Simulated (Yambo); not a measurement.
# CdO (P6_3mc) in Yambo: notebook, part 2 of 3

Yambo 5.3.0. Earlier steps stand in the parts before.

## (4) Optical spectrum, PBEsol

Contents of optics2.in:

```
optics
chi
tddft
Chimod= "ALDA"
% BndsRnXd
 1 | 51 |
%
NGsBlkXd= 3 Ry
% LongDrXd
 1 | 0 | 0 |
%
% QpntsRXd
 1 | 1 |
%
% EnRngeXd
 0 | 20 | eV
%
% DmRngeXd
 0.1 | 0.1 | eV
%
ETStpsXd= 200
FxcGRLc= 3 Ry
VXCRLvcs= 3 Ry
```

Contents of scf.in:

```
&CONTROL
  calculation = 'scf'
  prefix = 'pwscf'
  outdir = './tmp'
  pseudo_dir = './pseudo'
/
&SYSTEM
  ibrav = 0
  nat = 4
  ntyp = 2
  ecutwfc = 102
  nbnd = 36
  occupations = 'smearing'
  smearing = 'fd'
  degauss = 0.00367493
  force_symmorphic = .true.
/
&ELECTRONS
  conv_thr = 8d-10
  electron_maxstep = 120
  mixing_beta = 0.5
/
ATOMIC_SPECIES
Cd   112.4140 Cd.upf
O     15.9990 O.upf
CELL_PARAMETERS angstrom
   3.6438946123    0.0000000000    0.0000000000
  -1.8219473062    3.1557053030    0.0000000000
   0.0000000000    0.0000000000    5.7284941100
ATOMIC_POSITIONS crystal
Cd     0.3333333333    0.6666666667    0.9986615200
Cd     0.6666666667    0.3333333333    0.4986615200
O      0.3333333333    0.6666666667    0.3862384800
O      0.6666666667    0.3333333333    0.8862384800
K_POINTS automatic
12 12 6 0 0 0
```

Contents of nscf.in:

```
&CONTROL
  calculation = 'nscf'
  prefix = 'pwscf'
  outdir = './tmp'
  pseudo_dir = './pseudo'
/
&SYSTEM
  ibrav = 0
  nat = 4
  ntyp = 2
  ecutwfc = 102
  nbnd = 56
  occupations = 'smearing'
  smearing = 'fd'
  degauss = 0.00367493
  force_symmorphic = .true.
/
&ELECTRONS
  conv_thr = 1d-08
  diago_full_acc = .true.
  diago_thr_init = 1d-06
/
ATOMIC_SPECIES
Cd   112.4140 Cd.upf
O     15.9990 O.upf
CELL_PARAMETERS angstrom
   3.6438946123    0.0000000000    0.0000000000
  -1.8219473062    3.1557053030    0.0000000000
   0.0000000000    0.0000000000    5.7284941100
ATOMIC_POSITIONS crystal
Cd     0.3333333333    0.6666666667    0.9986615200
Cd     0.6666666667    0.3333333333    0.4986615200
O      0.3333333333    0.6666666667    0.3862384800
O      0.6666666667    0.3333333333    0.8862384800
K_POINTS automatic
6 6 4 0 0 0
```

Potentials or basis: PseudoDojo 0.4.1 SR PBEsol standard.

Run with:

```sh
> OMP_NUM_THREADS=1 pw.x -in scf.in > scf.out
> OMP_NUM_THREADS=1 pw.x -in nscf.in > nscf.out
> cd tmp/pwscf.save; p2y; mv SAVE ../..; cd ../..
> OMP_NUM_THREADS=1 yambo
> OMP_NUM_THREADS=1 yambo -F optics2.in -J optics2 -C optics2_out
```

Yambo's report:

```text
[... sections 02.01 to 02.04 as in the set-up run ...]

[... 5 lines left out ...]
  [X] Bosonic    Temperature                        :  0.258606E-1   300.100    [eV K]
  [X] Finite Temperature mode                       : yes
  [X] El. density                                   :  0.78941E+24 [cm-3]
  [X] Fermi Level                                   :  8.650142 [eV]

  [X] === Gaps and Widths ===
  [X] Conduction Band Min                           :  8.650142 [eV]
  [X] Valence Band Max                              :  8.650142 [eV]
  [X] Filled Bands                                  :  24
  [X] Metallic Bands                                :  25  27
  [X] Empty Bands                                   :   28   56

  [X] === Metallic Characters ===
  [X] N of el / N of met el                         :  52.00000   4.00417
  [X] Average metallic occ.                         :  0.333680

  [WARNING] [X] Metallic system

 [03] Transferred momenta grid and indexing
 ==========================================

 IBZ Q-points                                      :  24
 BZ  Q-points                                      :  144

 K/Q-points units:
 rlu = crystal or reduced units; cc = cartesian coordinates; iku = interal k-units

 Q [ 1]         [rlu]:  0.000000  0.000000  0.000000
 Q [ 2]         [rlu]:  0.000000  0.000000  0.250000
 Q [ 3]         [rlu]:  0.000000  0.000000 -0.500000
 Q [ 4]         [rlu]:  0.76959E-17  0.16667       0.0000
 Q [ 5]         [rlu]:  0.76959E-17  0.16667      0.25000
 Q [ 6]         [rlu]:  0.76959E-17  0.16667     -0.50000
 Q [ 7]         [rlu]:  0.15392E-16  0.33333       0.0000
 Q [ 8]         [rlu]:  0.15392E-16  0.33333      0.25000
 Q [ 9]         [rlu]:  0.15392E-16  0.33333     -0.50000
 Q [10]         [rlu]: -0.23088E-16 -0.50000       0.0000
 Q [11]         [rlu]: -0.23088E-16 -0.50000      0.25000
 Q [12]         [rlu]: -0.23088E-16 -0.50000     -0.50000
 Q [13]         [rlu]:  0.166667  0.166667  0.000000
 Q [14]         [rlu]:  0.166667  0.166667  0.250000
 Q [15]         [rlu]:  0.166667  0.166667 -0.500000
 Q [16]         [rlu]:  0.166667  0.333333  0.000000
 Q [17]         [rlu]:  0.166667  0.333333  0.250000
 Q [18]         [rlu]:  0.166667  0.333333 -0.500000
 Q [19]         [rlu]:  0.333333  0.333333  0.000000
 Q [20]         [rlu]:  0.333333  0.333333  0.250000
 Q [21]         [rlu]:  0.333333  0.333333 -0.500000
 Q [22]         [rlu]: -0.76959E-17 -0.16667      0.25000
 Q [23]         [rlu]: -0.15392E-16 -0.33333      0.25000
 Q [24]         [rlu]: -0.166667 -0.333333  0.250000

 [WARNING] [Xd] User bands 1-51 break level degeneracy

 [04] Dipoles
 ============

  [04.01] Setup: observables and procedures
  =========================================

  [WARNING] [x,Vnl] slows the Dipoles computation. To neglect it rename the ns.kb_pp file
  [WF-Oscillators/G space/Transverse up loader] Normalization (few states)  min/max  :  0.12266E-17   1.0000

  [WR./optics2//ndb.dipoles]------------------------------------------------------
   Brillouin Zone Q/K grids (IBZ/BZ)                :   24  144   24  144
   RL vectors                                       :   9331 [WF]
   Fragmentation                                    : yes
   Electronic Temperature                           :  300.1000 [K]
   Bosonic    Temperature                           :  300.1000 [K]
   DIP band range                                   :    1   51
   DIP band range limits                            :  27  25
   DIP e/h energy range                             : -1.000000 -1.000000 [eV]
   RL vectors in the sum                            :   9331
   [r,Vnl] included                                 : yes
   Bands ordered                                    : yes
   Direct v evaluation                              : no
   Approach used                                    : G-space v
   Dipoles computed                                 : R V P [G-space]
   Wavefunctions                                    : Perdew, Burke & Ernzerhof SOL(X)+Perdew, Burke & Ernzerhof SOL(C)

  [WARNING] [r,Vnl^pseudo] included in position and velocity dipoles.

  [WARNING] In case H contains other non local terms, these are neglected

 [05] Optics
 ===========

 [xc] Functional : Perdew, Burke & Ernzerhof SOL(X)+Perdew, Burke & Ernzerhof SOL(C)
 [xc] LIBXC used to calculate xc functional
  PP Number of Atomic Species                      :  2
  NLCC RL compoments                               :   61773
 [X-CG] R(p) Tot o/o(of R):    8638   98385     100

 [WARNING] The system is a metal but Drude term not included.
```

Run time: 20 min. Hardware: 1 thread of Intel Xeon at 2.50GHz (Skylake/Cascade Lake), shared host; peak memory 0.67 GiB.

What came out:

```
Band gap on the k mesh, mean-field level : none (metal or under the smearing width)
```

Dielectric function (along the field direction of the input):
```
energy (eV)  real part  imaginary part
       0.30       2.94           23.38
       0.90       6.58            2.42
       1.61       2.95            1.57
       2.31       2.65            1.25
       3.02       4.53            1.34
       3.62       2.29            2.80
       4.32       3.57            0.91
       5.03       2.48            4.15
       5.73       2.42            2.25
       6.33       2.36            1.30
       7.04       2.92            1.40
       7.74       3.10            2.60
       8.44       3.10            4.16
       9.05       1.99            3.49
       9.75       0.41            3.02
      10.45       1.44            3.48
      11.16      -0.06            2.68
      11.76       0.13            2.57
      12.46       0.22            2.39
      13.17      -0.72            1.75
      13.87       0.03            0.95
      14.47       0.45            0.82
      15.18       0.41            0.89
      15.88       0.29            0.66
      16.58       0.37            0.73
      17.19       0.70            0.56
      17.89       0.37            0.91
      18.59       0.63            0.74
      19.30       0.59            0.70
      20.00       0.77            0.73
```

Caveat: the LDA kernel is used on GGA states, which is inconsistent by a few percent; the intraband (Drude) term of the metal is left out; the ground state has no gap, which makes the many-body step unreliable; spectra need much finer meshes, so this one isn't converged; these spectra lack excitons.

## (5) Optical spectrum, PBEsol

Contents of optics3.in:

```
optics
chi
tddft
Chimod= "LRC"
% BndsRnXd
 1 | 51 |
%
NGsBlkXd= 3 Ry
% LongDrXd
 1 | 0 | 0 |
%
% QpntsRXd
 1 | 1 |
%
% EnRngeXd
 0 | 20 | eV
%
% DmRngeXd
 0.1 | 0.1 | eV
%
ETStpsXd= 200
LRC_alpha= -0.2
```

scf.in is that of step 4.

nscf.in is that of step 4.

Potentials or basis: PseudoDojo 0.4.1 SR PBEsol standard.

Run with:

```sh
> OMP_NUM_THREADS=1 pw.x -in scf.in > scf.out
> OMP_NUM_THREADS=1 pw.x -in nscf.in > nscf.out
> cd tmp/pwscf.save; p2y; mv SAVE ../..; cd ../..
> OMP_NUM_THREADS=1 yambo
> OMP_NUM_THREADS=1 yambo -F optics3.in -J optics3 -C optics3_out
```

Yambo's report:

```text
[... sections 02.01 to 02.04 as in the set-up run ...]

[... 5 lines left out ...]
  [X] Bosonic    Temperature                        :  0.258606E-1   300.100    [eV K]
  [X] Finite Temperature mode                       : yes
  [X] El. density                                   :  0.78941E+24 [cm-3]
  [X] Fermi Level                                   :  8.650142 [eV]

  [X] === Gaps and Widths ===
  [X] Conduction Band Min                           :  8.650142 [eV]
  [X] Valence Band Max                              :  8.650142 [eV]
  [X] Filled Bands                                  :  24
  [X] Metallic Bands                                :  25  27
  [X] Empty Bands                                   :   28   56

  [X] === Metallic Characters ===
  [X] N of el / N of met el                         :  52.00000   4.00417
  [X] Average metallic occ.                         :  0.333680

  [WARNING] [X] Metallic system

 [03] Transferred momenta grid and indexing
 ==========================================

 IBZ Q-points                                      :  24
 BZ  Q-points                                      :  144

 K/Q-points units:
 rlu = crystal or reduced units; cc = cartesian coordinates; iku = interal k-units

 Q [ 1]         [rlu]:  0.000000  0.000000  0.000000
 Q [ 2]         [rlu]:  0.000000  0.000000  0.250000
 Q [ 3]         [rlu]:  0.000000  0.000000 -0.500000
 Q [ 4]         [rlu]:  0.76959E-17  0.16667       0.0000
 Q [ 5]         [rlu]:  0.76959E-17  0.16667      0.25000
 Q [ 6]         [rlu]:  0.76959E-17  0.16667     -0.50000
 Q [ 7]         [rlu]:  0.15392E-16  0.33333       0.0000
 Q [ 8]         [rlu]:  0.15392E-16  0.33333      0.25000
 Q [ 9]         [rlu]:  0.15392E-16  0.33333     -0.50000
 Q [10]         [rlu]: -0.23088E-16 -0.50000       0.0000
 Q [11]         [rlu]: -0.23088E-16 -0.50000      0.25000
 Q [12]         [rlu]: -0.23088E-16 -0.50000     -0.50000
 Q [13]         [rlu]:  0.166667  0.166667  0.000000
 Q [14]         [rlu]:  0.166667  0.166667  0.250000
 Q [15]         [rlu]:  0.166667  0.166667 -0.500000
 Q [16]         [rlu]:  0.166667  0.333333  0.000000
 Q [17]         [rlu]:  0.166667  0.333333  0.250000
 Q [18]         [rlu]:  0.166667  0.333333 -0.500000
 Q [19]         [rlu]:  0.333333  0.333333  0.000000
 Q [20]         [rlu]:  0.333333  0.333333  0.250000
 Q [21]         [rlu]:  0.333333  0.333333 -0.500000
 Q [22]         [rlu]: -0.76959E-17 -0.16667      0.25000
 Q [23]         [rlu]: -0.15392E-16 -0.33333      0.25000
 Q [24]         [rlu]: -0.166667 -0.333333  0.250000

 [WARNING] [Xd] User bands 1-51 break level degeneracy

 [04] Dipoles
 ============

  [04.01] Setup: observables and procedures
  =========================================

  [WARNING] [x,Vnl] slows the Dipoles computation. To neglect it rename the ns.kb_pp file
  [WF-Oscillators/G space/Transverse up loader] Normalization (few states)  min/max  :  0.12266E-17   1.0000

  [WR./optics3//ndb.dipoles]------------------------------------------------------
   Brillouin Zone Q/K grids (IBZ/BZ)                :   24  144   24  144
   RL vectors                                       :   9331 [WF]
   Fragmentation                                    : yes
   Electronic Temperature                           :  300.1000 [K]
   Bosonic    Temperature                           :  300.1000 [K]
   DIP band range                                   :    1   51
   DIP band range limits                            :  27  25
   DIP e/h energy range                             : -1.000000 -1.000000 [eV]
   RL vectors in the sum                            :   9331
   [r,Vnl] included                                 : yes
   Bands ordered                                    : yes
   Direct v evaluation                              : no
   Approach used                                    : G-space v
   Dipoles computed                                 : R V P [G-space]
   Wavefunctions                                    : Perdew, Burke & Ernzerhof SOL(X)+Perdew, Burke & Ernzerhof SOL(C)

  [WARNING] [r,Vnl^pseudo] included in position and velocity dipoles.

  [WARNING] In case H contains other non local terms, these are neglected

 [05] Optics
 ===========

 [X-CG] R(p) Tot o/o(of R):    8638   98385     100

 [WARNING] The system is a metal but Drude term not included.
```

o-optics3.eps_q1_inv_LRC_dyson:

```text
# Absorption @ Q(1):   1.00000000      0.00000000      0.00000000    [q->0 direction]
#
# [ X ] Hartree size                              :   37
# [GEN] GF Energies                               : Perdew, Burke & Ernzerhof SOL(X)+Perdew, Burke & Ernzerhof SOL(C)
# [GEN] Green`s Function                          : Retarded
#
# [GEN] Gauge                                     : Length
# [GEN] [r,Vnl] included                          : yes
#
#    E[1] [eV]          Im(eps)            Re(eps)            Im(eps_o)          Re(eps_o)
#
        0.000000           0.51259E-13        110.1405          -0.12940E-14        41.17877
        0.100503           48.41168           22.09408           20.41148           28.75944
        0.201005           30.71813           9.432419           20.21201           17.36733
        0.301508           21.62172          -5.349849           23.44707           3.011942
        0.402010           8.583357          -4.222334           10.02761          -3.083900
        0.502513           4.156825          -0.466636           4.355557          -0.072112
[... 192 lines left out ...]
        19.89950           0.533170           0.810532           0.618984           0.773303
        20.00000           0.683760           0.788904           0.777153           0.708816
#
```

It took 20 min on 1 thread of Intel Xeon at 2.50GHz (Skylake/Cascade Lake), shared host; peak memory 0.67 GiB.

What came out:

| Property | Result |
| --- | --- |
| Band gap on the k mesh, mean-field level | none (metal or under the smearing width) |

Dielectric function (along the field direction of the input):
| energy (eV) | real part | imaginary part |
| --- | --- | --- |
| 0.30 | -5.35 | 21.62 |
| 1.31 | 4.96 | 3.74 |
| 2.31 | 2.56 | 1.31 |
| 3.32 | 5.75 | 3.90 |
| 4.42 | 3.90 | 1.40 |
| 5.43 | 1.70 | 1.57 |
| 6.43 | 2.34 | 1.53 |
| 7.54 | 3.41 | 1.83 |
| 8.54 | 1.79 | 3.74 |
| 9.55 | 1.24 | 3.49 |
| 10.65 | 1.11 | 2.78 |
| 11.66 | 0.68 | 2.53 |
| 12.66 | 0.06 | 2.36 |
| 13.77 | -0.26 | 0.96 |
| 14.77 | 0.08 | 1.12 |
| 15.78 | 0.18 | 0.74 |
| 16.88 | 0.55 | 0.56 |
| 17.89 | 0.41 | 0.89 |
| 18.89 | 0.66 | 0.62 |
| 20.00 | 0.79 | 0.68 |

Caveat: the intraband (Drude) term of the metal is left out; the ground state has no gap, which makes the many-body step unreliable; the long-range kernel's strength is typed, not fitted to the crystal's screening; spectra need much finer meshes, so this one isn't converged; independent-particle spectra lack excitons.

(Continued in part 3 of 3.)
